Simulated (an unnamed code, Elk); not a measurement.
SrTiO3: Kohn–Sham core eigenvalues

```
CELL_PARAMETERS angstrom
3.90500 0.00000 0.00000
0.00000 3.90500 0.00000
0.00000 0.00000 3.90500
ATOMIC_POSITIONS crystal
Sr 0.00000 0.00000 0.00000
Ti 0.50000 0.50000 0.50000
O 0.00000 0.50000 0.50000
O 0.50000 0.00000 0.50000
O 0.50000 0.50000 0.00000
```

Atoms are numbered in the order listed.

Conventional cell: a = 3.905 Å, b = 3.905 Å, c = 3.905 Å, α = 90.00°, β = 90.00°, γ = 90.00°. Around Sr (atom 1) lie 12 O at 2.76 Å. Ti (atom 2) is surrounded by 6 O at 1.95 Å. O (atom 3) is surrounded by 2 Ti at 1.95 Å.

The cell is COD entry 7212245, as deposited and not checked against the literature; nothing was relaxed.

Method: DFT, PBE, all-electron APW+lo, Dirac cores, scalar-relativistic bands in Elk 11.2.3 with local patches.

The runs use a Γ-centred 6×6×6 k mesh, Fermi–Dirac smearing of 0.0544 eV, R·Kmax = 8 on the mean sphere radius, lmax = 10, no spin polarisation; local orbitals for empty d or f shells were added to the species files; the unnamed code's LAPW agrees with Elk's plain run of this crystal within 0.15 eV in the gap (where the two part, Elk's levels and gaps are left out).

Levels are Kohn–Sham eigenvalues in eV below the valence-band top. Cores are solved by the Dirac equation on point nuclei, without Breit or QED terms; the bands are scalar-relativistic. These are initial-state values: measured binding energies are usually larger (except deep s levels of the heaviest atoms), while splittings and shifts carry over better.

Sr1 (sphere radius 2.09 bohr, 35.01 e inside): 1s 15922.8, 2s 2148.5, 2p1/2 1954.46, 2p3/2 1886.05, 3s 325.29, 3p1/2 254.83, 3p3/2 244.34, 3d3/2 120.71, 3d5/2 118.88
Ti2 (sphere radius 1.92 bohr, 19.24 e inside): 1s 4861.7, 2s 531.12, 2p1/2 442.23, 2p3/2 436.46
O3 (sphere radius 1.44 bohr, 6.67 e inside): 1s 504.03

Shifts from these values (positive: deeper below the valence-band top) under changes of the run:

```
               change  Sr1 1s (eV)  Sr1 3d5/2 (eV)  Ti2 1s (eV)  Ti2 2p3/2 (eV)  O3 1s (eV)
volume scaled by 0.94        -0.27           -0.26            ?           -0.42       -0.09
volume scaled by 0.98        -0.09           -0.09        -0.15           -0.14       -0.03
volume scaled by 1.01        +0.04           +0.04        +0.07           +0.07       +0.01
volume scaled by 1.04        +0.18           +0.17        +0.28           +0.25       +0.05
volume scaled by 0.96        -0.18           -0.17        -0.31           -0.28       -0.06
volume scaled by 0.99        -0.04           -0.04        -0.07           -0.07       -0.01
volume scaled by 1.02        +0.09           +0.08        +0.14           +0.13       +0.03
volume scaled by 1.06        +0.26           +0.24            ?           +0.36       +0.07
```

**Question.** What belongs in the row "volume scaled by 1.06", column "Ti2 1s (eV)"?

**Answer.** +0.41.

**Question.** What belongs in the row "volume scaled by 0.94", column "Ti2 1s (eV)"?

**Answer.** -0.47.

Wall time of the runs with 5 atoms in the input: unnamed code, 46 s. They ran on 2 threads of Arm Neoverse processors. The hosts were shared with other jobs. The unnamed code was a development build.
